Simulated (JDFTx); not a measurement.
BaC2:

```
Ba C
1.0
    -2.20352    2.20352    3.63449
     2.20352   -2.20352    3.63449
     2.20352    2.20352   -3.63449
Ba C
1 2
Direct
  0.00000 0.00000 0.00000
  0.41299 0.41299 0.00000
  0.58701 0.58701 0.00000
```

The cell comes from a database or a generator and needn't be the stable form of this composition.

```yaml
Program: JDFTx 1.7.0 (patched build)
Task: single point
Functional: PBEsol
Potentials_or_basis: PseudoDojo-SR-PBEsol-0.4.1-standard with smoothed tails
Cutoff: 1116 eV
Density_cutoff: 8925 eV
k_mesh: 9 × 9 × 9
Occupations: fermi-dirac, width 0.05 eV
Spin: no spin polarisation
```

On this cell: pressure -2.0 GPa; largest force 0.083 eV/Å; band gap on the k mesh 1.56 eV, indirect (least direct gap 2.28 eV).

The same run follows on a disturbed copy (atoms moved at random, drawn with an rms of 0.05 Å):

```
CELL_PARAMETERS angstrom
-2.20352 2.20352 3.63449
2.20352 -2.20352 3.63449
2.20352 2.20352 -3.63449
ATOMIC_POSITIONS crystal
Ba 0.00724 0.98409 0.99964
C 0.40291 0.41242 0.99864
C 0.57970 0.58688 0.00336
```

**Question.** What changes?

**Answer.** The energy moves by +2.9 meV/atom; pressure -1.5 GPa; largest force 0.505 eV/Å; band gap on the k mesh 1.57 eV, indirect (least direct gap 2.29 eV).

Forces in eV/Å, atoms in the order of the input:
```
Ba   0.107 -0.099 -0.013
C   -0.053  0.052 -0.487
C   -0.054  0.047  0.500
```

Stress tensor (GPa, compression positive):
```
-1.90 -0.15  0.04
-0.15 -1.89  0.09
 0.04  0.09 -0.85
```

Caveats: this release of the barium file is off; the empty levels aren't tightly converged; spin-orbit coupling is left out, which moves the levels of the heavy elements; an odd mesh through Γ misses points on the zone boundary, where band edges often lie.

Time and hardware: of two timed runs behind this (PBEsol single point; inputs of 3 atoms), the shorter needed 7 min of wall time and the longer 38 min, on one thread of Intel Xeon Platinum 8488C (Sapphire Rapids). Launch command: `jdftx -c 1 -i BaC2.in -o BaC2.out`. The hosts were shared with other jobs, which can slow a run.
